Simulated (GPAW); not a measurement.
Here is a GPAW 26.7.0 calculation.

Contents of run.py:

```python
from ase import Atoms
from ase.filters import FrechetCellFilter
from ase.io import write
from ase.optimize import BFGS
from ase.units import GPa
from gpaw import GPAW, PW, setup_paths

setup_paths.insert(0, '.')

atoms = Atoms(['Ta', 'Ru'],
              cell=[[3.187, 0.0, 0.0],
                    [0.0, 3.187, 0.0],
                    [0.0, 0.0, 3.187]],
              scaled_positions=[[0.5, 0.5, 0.5],
                                [0.0, 0.0, 0.0]],
              pbc=True)

calc = GPAW(mode=PW(600),
            xc='PBEsol',
            kpts={'size': (8, 8, 8), 'gamma': True},
            occupations={'name': 'fermi-dirac', 'width': 0.05},
            nbands=28,
            convergence={'density': 1e-05, 'forces': 0.0001},
            maxiter=150,
            txt='gpaw.txt')
atoms.calc = calc
opt = BFGS(FrechetCellFilter(atoms, scalar_pressure=10 * GPa), trajectory='relax.traj', logfile='-')
done = opt.run(fmax=0.02, steps=60)
calc.write('gs.gpw')
write('result.traj', atoms)
print('Converged:', done)
print('Cell:', atoms.cell.cellpar().round(4))
print('Volume:', round(atoms.get_volume(), 4))
print(atoms.get_scaled_positions().round(5))
```

Potentials or basis: PAW data sets generated in the run's folder for this functional, pw.

Command:

```console
$ gpaw-setup -f PBEsol Ru Ta
$ OMP_NUM_THREADS=1 python run.py
```

**Question.** Predict the relaxed volume.

**Answer.** 14.98 Å³/atom.

**Question.** What does it give for the space group after relaxing (to 0.05 Å)?

**Answer.** Pm-3m (No. 221).

The path:
| step | energy change (eV) | largest force (eV/Å) | pressure (GPa) | volume (Å³) |
| --- | --- | --- | --- | --- |
| 1 | 0.0000 | 0.0000 | -10.56 | 32.37 |
| 2 | -0.0459 | 0.0000 | 0.46 | 30.96 |
| 3 | -0.0081 | 0.0000 | 10.88 | 29.88 |
| 4 | -0.0138 | 0.0000 | 9.97 | 29.97 |

Caveat: the real-space grid changes only in steps as the cell moves. The run has no spin-orbit coupling, so splittings on Ta are missing.

Run time: the PBEsol cell relaxation behind this (2 atoms in its input) needed 74 s of wall time on one thread of Intel Xeon Platinum 8375C (Ice Lake). The host was shared, so the time is rough.
